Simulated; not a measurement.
Crystal: MnAu.

```
Au Mn
1.0
     3.18872    0.00000    0.00000
     0.00000    3.18872    0.00000
     0.00000    0.00000    3.30986
Au Mn
1 1
Direct
  0.00000 0.00000 0.00000
  0.50000 0.50000 0.50000
```

The cell comes from a database or a generator and needn't be the stable form of this composition.

Program: an electronic-structure code. Alike in all runs: task single point; potentials or basis built-in PAW; spin collinear, ferromagnetic start; cell as given; k mesh 4 × 4 × 4; cutoff (eV) 420; smearing fermi-dirac 0.05 eV; the mesh is coarse, so values aren't converged.

**Question.** Order these runs on this cell by their pressure, lowest first.
A. level B3LYP
B. level PBE0
C. level PBEsol0

**Answer.** C (-3.0 GPa), B (1.4 GPa), A (6.8 GPa).

Caveats: all runs use coarse meshes; the magnetic or orbital state may not be the lowest; the PAW data sets come from PBE, with cores solved anew for the run's functional, which leaves a small shift of forces and pressure; the thresholds are loose for stress.

Timing: 3 timed runs behind this (inputs of 2 atoms) took 13 to 27 s of wall time each, on 2 threads of AMD EPYC 7R13 (Zen 3) or Arm Neoverse V1, plus one NVIDIA H100 GPU for 2 of the runs. The hosts were shared, so the times are rough. The program was a development build.
